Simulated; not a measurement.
CuPd (Skaergaardite): equation of state with LDA

The system is CuPd (Skaergaardite).

```
Pd Cu
1.0
     2.98800    0.00000    0.00000
     0.00000    2.98800    0.00000
     0.00000    0.00000    2.98800
Pd Cu
1 1
Direct
  0.50000 0.50000 0.50000
  0.00000 0.00000 0.00000
```

* Program: an electronic-structure code
* Task: equation of state
* Functional: LDA
* Potentials or basis: all-electron LAPW, scalar-relativistic
* Basis error allowed: 0.001 eV/atom
* k mesh: 9 × 9 × 9
* Occupations: fermi-dirac, width 0.05 eV
* Spin: no spin polarisation

```yaml
Equilibrium_volume: "12.58 Å³/atom (rough: see the caveat)"
Bulk_modulus: 207 GPa (rough)
```

Energy against volume, from the lowest point:
| volume (Å³/atom) | energy (meV/atom) |
| --- | --- |
| 12.538 | 0.00 |
| 12.805 | 2.54 |
| 13.072 | 11.61 |
| 13.339 | 26.41 |
| 13.605 | 46.20 |
| 13.872 | 70.34 |
| 14.139 | 98.29 |

All runs of the series together: 51 s on 1 thread of Intel(R) Xeon(R) 6975P-C (Granite Rapids), on a shared host.

Caveat: the minimum lies near or beyond the end of the volumes run.
